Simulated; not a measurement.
# LaNi4B (P6/mmm): how the settings move a single-point run

How sensitive is a single-point run of LaNi4B (P6/mmm) to its settings? A reference run comes first, then four runs with altered input.

Method: reference: DFT r2SCAN, scalar-relativistic, plane waves, PAW.

4 further runs of the same task are left out: 2 that didn't finish, 2 set aside as unsound or not needed.

## Step 1: The structure to begin with

Symmetry: P6/mmm, No. 191, hexagonal system. The conventional cell has a = 5.073 Å, b = 5.073 Å, c = 6.936 Å, α = 90.00°, β = 90.00°, γ = 120.00°. Around La (site symmetry 6/mmm) lie 12 Ni at 2.91 Å and 6 B at 2.93 Å. Around La (site symmetry 6/mmm) lie 18 Ni at 2.93 to 3.26 Å. Around Ni (site symmetry 2mm) lie 2 B at 2.04 Å. Ni (site symmetry -6m2) is surrounded by 6 Ni at 2.51 Å. B (site symmetry -6m2) has 6 Ni at 2.04 Å and 3 La at 2.93 Å as nearest neighbours.

Structure file:

```
CELL_PARAMETERS angstrom
5.07313 0.00000 0.00000
-2.53657 4.39346 0.00000
0.00000 0.00000 6.93582
ATOMIC_POSITIONS crystal
La 0.00000 0.00000 0.50000
La 0.00000 0.00000 0.00000
Ni 0.50000 0.00000 0.29461
Ni 0.50000 0.50000 0.29461
Ni 0.00000 0.50000 0.29461
Ni 0.00000 0.50000 0.70539
Ni 0.50000 0.50000 0.70539
Ni 0.50000 0.00000 0.70539
Ni 0.33333 0.66667 0.00000
Ni 0.66667 0.33333 0.00000
B 0.33333 0.66667 0.50000
B 0.66667 0.33333 0.50000
```

## Step 2: Reference

Contents of input.yaml:

```yaml
crystal:
  lattice:
    - [5.0731348976, 0.0, 0.0]
    - [-2.5365674488, 4.3934636982, 0.0]
    - [0.0, 0.0, 6.935816821]
  atoms:
    - { symbol: La, position: [0.0, 0.0, 0.5] }
    - { symbol: La, position: [0.0, 0.0, 0.0] }
    - { symbol: Ni, position: [0.5, 0.0, 0.2946136569], spin: 0.05 }
    - { symbol: Ni, position: [0.5, 0.5, 0.2946136569], spin: 0.05 }
    - { symbol: Ni, position: [0.0, 0.5, 0.2946136569], spin: 0.05 }
    - { symbol: Ni, position: [0.0, 0.5, 0.7053863431], spin: 0.05 }
    - { symbol: Ni, position: [0.5, 0.5, 0.7053863431], spin: 0.05 }
    - { symbol: Ni, position: [0.5, 0.0, 0.7053863431], spin: 0.05 }
    - { symbol: Ni, position: [0.3333333333, 0.6666666667, 0.0], spin: 0.05 }
    - { symbol: Ni, position: [0.6666666667, 0.3333333333, 0.0], spin: 0.05 }
    - { symbol: B, position: [0.3333333333, 0.6666666667, 0.5] }
    - { symbol: B, position: [0.6666666667, 0.3333333333, 0.5] }
basis:
  ecutwfc: 500
  ecutrho_ratio: 4
kpoints:
  mp_grid: { grid: [6, 6, 4] }
  band_path:
    path:
      - [[0.0, 0.0, 0.0], [0.5, 0.0, 0.0], [0.33333333, 0.33333333, 0.0], [0.0, 0.0, 0.0], [0.0, 0.0, 0.5], [0.5, 0.0, 0.5], [0.33333333, 0.33333333, 0.5], [0.0, 0.0, 0.5]]
      - [[0.5, 0.0, 0.5], [0.5, 0.0, 0.0]]
      - [[0.33333333, 0.33333333, 0.5], [0.33333333, 0.33333333, 0.0]]
    npoints: 10
hamiltonian:
  xc: r2scan
scf:
  occupations: { method: gaussian, width: 0.05 }
  n_extra_bands: 55
output:
  forces: true
  stress: true
  eigenvalues: true
  populations: true
  hubbard: { sites: [{ species: La, l: f }] }
  dos: { projected: true, de: 0.02, nscf_kmesh: { grid: [9, 9, 6] } }
  bader: false
  write_density: true
  write_potential: true
  elf: true
  volumetric_format: npy
magnetization:
  spin_polarized: true
checkpoint:
  read: start.run
  write: ck
  compress: false
  write_wavefunctions: false
  write_every: 100000
```

Run with:

```console
dft run input.yaml --threads 4 --pin off --max-ram 8192MiB --backend cpu --events-out ev --progress --plain --runs-dir out
```

Excerpt of the output:

```text
[...]
Basis set: ecut = 500 eV, 3937 PW (Γ), exchange–correlation on 160×160×216 points (64 copies of the dense FFT grid, shifted against one another)
[...]
Magnetic group: BNS 191.233 (UNI 1463), of the structure as read, at distance tolerance 5.4e-5 Å
k-points: 21 of 144
[...]
SCF iter   1: F=—  HF=-59609.365220 eV  |F-HF|=—  |Δ(HF+E_count)|=         —  Δρ=8.04e-7 (↑8.04e-7 ↓8.04e-7)  dr2=2.94e-9  dr2_τ=4.66e-12  dr2_m=6.68e-15  M=-0.000 μB ∫|m|=0.000 μB  β_m=0.30  ethr=1.79e-8  ⟨swp⟩=4.1  Hψ=42244  notcnv=0
preconditioner: auto → Resta (q_TF=auto, 2.777 Å⁻¹)  ε∞=7.6  [insulator: Δε(μ)=0.048 eV  Ē_g=11.894 eV  σ=0.050 eV  W_gap=0.50  n_scr=54 (ndim 8)  ℏωp=30.5 eV  f_vac=0.000  D(μ)=3.23/eV (n_scr^D=22)  ε∞_Penn≈7.6]
[...]
SCF iter   2: F=-59609.365221 eV  HF=-59609.365221 eV  |F-HF|=5.54e-9  |Δ(HF+E_count)|=   5.11e-7  Δρ=1.13e-6 (↑1.13e-6 ↓1.13e-6)  dr2=5.53e-9  dr2_τ=1.39e-11  dr2_m=1.25e-15  M=0.000 μB ∫|m|=0.000 μB  ethr=1.71e-12  ⟨swp⟩=13.0  Hψ=36992  notcnv=0
[...]
SCF converged after 2 iterations
Magnetization: 0.0000 μB (86.0000 up, 86.0000 down)
[...]
Free energy (F): -59609.365221 eV
[...]
E sigma→0 (E₀):  -59609.363199 eV
[...]
Fermi energy:    16.534863 eV
[...]
  P = ⅓ Tr σ = -0.1017 GPa (-1.017 kbar)
[...]
```

Run time: 37 s. Hardware: 4 threads of AMD EPYC 9B45 (Zen 5), shared host; peak memory 2.8 GiB.

## Step 3: Changing settings: occupations.method methfessel_paxton

Contents of input.yaml:

```yaml
crystal:
  lattice:
    - [5.073134897631, 0.0, 0.0]
    - [-2.536567448815, 4.393463698173, 0.0]
    - [0.0, 0.0, 6.935816821]
  atoms:
    - { symbol: La, position: [0.0, 0.0, 0.5] }
    - { symbol: La, position: [0.0, 0.0, 0.0] }
    - { symbol: Ni, position: [0.5, 0.0, 0.2946136569], spin: 0.8 }
    - { symbol: Ni, position: [0.5, 0.5, 0.2946136569], spin: 0.8 }
    - { symbol: Ni, position: [0.0, 0.5, 0.2946136569], spin: 0.8 }
    - { symbol: Ni, position: [0.0, 0.5, 0.7053863431], spin: 0.8 }
    - { symbol: Ni, position: [0.5, 0.5, 0.7053863431], spin: 0.8 }
    - { symbol: Ni, position: [0.5, 0.0, 0.7053863431], spin: 0.8 }
    - { symbol: Ni, position: [0.3333333333333, 0.6666666666667, 0.0], spin: 0.8 }
    - { symbol: Ni, position: [0.6666666666667, 0.3333333333333, 0.0], spin: 0.8 }
    - { symbol: B, position: [0.3333333333333, 0.6666666666667, 0.5] }
    - { symbol: B, position: [0.6666666666667, 0.3333333333333, 0.5] }
basis:
  ecutwfc: 500
  ecutrho_ratio: 4
kpoints:
  mp_grid: { grid: [6, 6, 4] }
hamiltonian:
  xc: r2scan
scf:
  occupations: { method: methfessel_paxton, width: 0.05 }
output:
  forces: true
  stress: true
magnetization:
  spin_polarized: true
```

Run with:

```console
dft run input.yaml --threads 4 --pin off --max-ram 8192MiB --backend cpu --events-out ev --progress --plain --runs-dir out
```

Output, shortened:

```text
Warning: RAYON_NUM_THREADS=4 ignored (pool sized by the plan → 4); use --threads N
[...]
Pseudopotentials: kind: paw
Pseudopotential: La, paw, valence charge 11, recommended cutoff 500 eV (meta_gga), La.paw
Pseudopotential: Ni, paw, valence charge 18, recommended cutoff 500 eV (meta_gga), Ni.paw
Pseudopotential: B, paw, valence charge 3, recommended cutoff 500 eV (meta_gga), B.paw
Functional definition: r2SCAN
[...]
Crystal: 12 atoms, lattice volume = 154.590 Å³
Basis set: ecut = 500 eV, 3937 PW (Γ), exchange–correlation on 160×160×216 points (64 copies of the dense FFT grid, shifted against one another)
Bands: 108, of which v1, the nominal top of the filled ones, is band 86 counted from 1 (85 counted from 0)
Symmetry: 24 space group operations
Space group: P6/mmm (ITA 191), of the structure as read, at distance tolerance 5.4e-5 Å
Magnetic group: BNS 191.233 (UNI 1463), of the structure as read, at distance tolerance 5.4e-5 Å
k-points: 21 of 144
[...]
Starting moments: Σ|m| = 6.4 μB on 8 of 12 sites
[...]
SCF iter   1: F=—  HF=-59609.840596 eV  |F-HF|=—  |Δ(HF+E_count)|=         —  Δρ=8.69e-2 (↑8.69e-2 ↓8.67e-2)  dr2=3.96e1  dr2_τ=1.83e-1  dr2_m=2.81e-1  M=4.613 μB ∫|m|=6.303 μB  β_m=1.00  ethr=3.10e-3  ⟨swp⟩=4.5  Hψ=16495  notcnv=0  defer=7
[...]
spin=Collinear: Kerker preconditioning applied to the charge; magnetization (m = ρ↑ − ρ↓) channel mixes plain (no charge-response kernel on spin).
[...]
iteration 15: the input's own smearing fills from here on; a Gaussian of 0.05 eV has filled iterations ahead of it
[...]
SCF iter  28: F=-59609.363162 eV  HF=-59609.363162 eV  |F-HF|=1.74e-9  |Δ(HF+E_count)|=   1.00e-8  S|Δr|=    0.00e0  Δρ=4.22e-7 (↑4.22e-7 ↓2.49e-7)  dr2=2.47e-10  dr2_τ=1.20e-12  dr2_m=8.23e-11  M=0.000 μB ∫|m|=0.000 μB  ethr=1.00e-12  ⟨swp⟩=2.0  Hψ=13065  notcnv=0
[...]
WARN: the starting moments were not kept: the SCF closed with an absolute magnetisation of 1.2e-4 μB, where they sum to 6.4 μB in size (8 sites). That is at most 0.1 of that sum. Measured as dr2_m measures the in/out step, that magnetisation stands 6.4e-9 eV from none, at or under the [...]
this state was not tested for a lower state beside it, because cold or Methfessel-Paxton smearing, or corrected tetrahedra, fill the levels in a way that the test cannot read (fill_not_monotonic; see scf.lower_state_search)
SCF converged after 28 iterations
Magnetization: 0.0000 μB (86.0000 up, 86.0000 down)
Absolute magnetization: 0.0001 μB (∫|ρ↑−ρ↓|, with the PAW one-centre terms)
Spin contamination: 0.0000 ħ² per cell (⟨S²⟩ above its minimum at these occupations)
[...]
Free energy (F): -59609.363162 eV
[...]
E sigma→0 (E₀):  -59609.363192 eV
Entropy (-TS):   0.000121 eV (0.010 meV/atom)
Fermi energy:    16.539508 eV
[...]
--- Forces (eV/Å), atoms counted from 1 ---
  atom   1  La    -0.00000000     0.00000000     0.00000000
  atom   2  La     0.00000000     0.00000000     0.00000000
  atom   3  Ni    -0.00000000    -0.00000000    -0.00443168
  atom   4  Ni     0.00000000     0.00000000    -0.00443168
  atom   5  Ni     0.00000000     0.00000000    -0.00443168
  atom   6  Ni     0.00000000     0.00000000     0.00443168
  atom   7  Ni     0.00000000    -0.00000000     0.00443168
  atom   8  Ni     0.00000000     0.00000000     0.00443168
[...]
--- Stress (GPa, compression-positive) ---
       -0.128147       0.000000       0.000000
        0.000000      -0.128147       0.000000
        0.000000       0.000000      -0.034984
  P = ⅓ Tr σ = -0.0971 GPa (-0.971 kbar)
```

Wall time 21 s (4 threads of AMD EPYC 9B45 (Zen 5), shared host); peak memory 1.6 GiB.

Changing the smearing leaves the energy as it was (0.0 meV/atom).

## Step 4: Variant: xc pbesol

Contents of input.yaml:

```yaml
crystal:
  lattice:
    - [5.073134897631, 0.0, 0.0]
    - [-2.536567448815, 4.393463698173, 0.0]
    - [0.0, 0.0, 6.935816821]
  atoms:
    - { symbol: La, position: [0.0, 0.0, 0.5] }
    - { symbol: La, position: [0.0, 0.0, 0.0] }
    - { symbol: Ni, position: [0.5, 0.0, 0.2946136569], spin: 0.8 }
    - { symbol: Ni, position: [0.5, 0.5, 0.2946136569], spin: 0.8 }
    - { symbol: Ni, position: [0.0, 0.5, 0.2946136569], spin: 0.8 }
    - { symbol: Ni, position: [0.0, 0.5, 0.7053863431], spin: 0.8 }
    - { symbol: Ni, position: [0.5, 0.5, 0.7053863431], spin: 0.8 }
    - { symbol: Ni, position: [0.5, 0.0, 0.7053863431], spin: 0.8 }
    - { symbol: Ni, position: [0.3333333333333, 0.6666666666667, 0.0], spin: 0.8 }
    - { symbol: Ni, position: [0.6666666666667, 0.3333333333333, 0.0], spin: 0.8 }
    - { symbol: B, position: [0.3333333333333, 0.6666666666667, 0.5] }
    - { symbol: B, position: [0.6666666666667, 0.3333333333333, 0.5] }
basis:
  ecutwfc: 500
  ecutrho_ratio: 4
kpoints:
  mp_grid: { grid: [6, 6, 4] }
hamiltonian:
  xc: pbesol
scf:
  occupations: { method: gaussian, width: 0.05 }
output:
  forces: true
  stress: true
magnetization:
  spin_polarized: true
```

Run with:

```console
dft run input.yaml --threads 4 --pin off --max-ram 8192MiB --backend cpu --events-out ev --progress --plain --runs-dir out
```

Output, shortened:

```text
Warning: RAYON_NUM_THREADS=4 ignored (pool sized by the plan → 4); use --threads N
[...]
Pseudopotentials: kind: paw
Pseudopotential: La, paw, valence charge 11, recommended cutoff 420 eV (normal), La.paw
Pseudopotential: Ni, paw, valence charge 18, recommended cutoff 420 eV (normal), Ni.paw
Pseudopotential: B, paw, valence charge 3, recommended cutoff 420 eV (normal), B.paw
Functional definition: PBEsol
[...]
Crystal: 12 atoms, lattice volume = 154.590 Å³
Basis set: ecut = 500 eV, 3937 PW (Γ), exchange–correlation on 80×80×108 points (8 copies of the dense FFT grid, shifted against one another)
Bands: 108, of which v1, the nominal top of the filled ones, is band 86 counted from 1 (85 counted from 0)
Symmetry: 24 space group operations
Space group: P6/mmm (ITA 191), of the structure as read, at distance tolerance 5.4e-5 Å
Magnetic group: BNS 191.233 (UNI 1463), of the structure as read, at distance tolerance 5.4e-5 Å
k-points: 21 of 144
[...]
Starting moments: Σ|m| = 6.4 μB on 8 of 12 sites
[...]
WARN: the starting moments were not kept: the SCF closed with an absolute magnetisation of 1.2e-5 μB, where they sum to 6.4 μB in size (8 sites). That is at most 0.1 of that sum. Measured as dr2_m measures the in/out step, that magnetisation stands 3.1e-11 eV from none, at or under the [...]
SCF converged after 15 iterations
Magnetization: -0.0000 μB (86.0000 up, 86.0000 down)
Absolute magnetization: 0.0000 μB (∫|ρ↑−ρ↓|, with the PAW one-centre terms)
Spin contamination: 0.0000 ħ² per cell (⟨S²⟩ above its minimum at these occupations)
[...]
Free energy (F): -59072.847122 eV
[...]
E sigma→0 (E₀):  -59072.844956 eV
Entropy (-TS):   -0.004332 eV (-0.361 meV/atom)
Fermi energy:    16.417704 eV
[...]
--- Forces (eV/Å), atoms counted from 1 ---
  atom   1  La     0.00000000     0.00000000     0.00000000
  atom   2  La    -0.00000000     0.00000000     0.00000000
  atom   3  Ni    -0.00000000     0.00000000    -0.01608544
  atom   4  Ni     0.00000000     0.00000000    -0.01608544
  atom   5  Ni    -0.00000000     0.00000000    -0.01608544
  atom   6  Ni    -0.00000000     0.00000000     0.01608544
  atom   7  Ni     0.00000000     0.00000000     0.01608544
  atom   8  Ni    -0.00000000     0.00000000     0.01608544
[...]
--- Stress (GPa, compression-positive) ---
       -3.502395       0.000000       0.000000
       -0.000000      -3.502395       0.000000
        0.000000       0.000000      -2.637909
  P = ⅓ Tr σ = -3.2142 GPa (-32.142 kbar)
```

Wall time 8.5 s (4 threads of AMD EPYC 9B45 (Zen 5), shared host); peak memory 1.3 GiB.

After a change of functional the difference of the totals has no physical meaning; the pressure goes from -0.1 to -3.2 GPa. At this fixed cell a lower pressure means that this functional prefers a smaller volume than the reference.

(Part 1 of 2 ends here.)
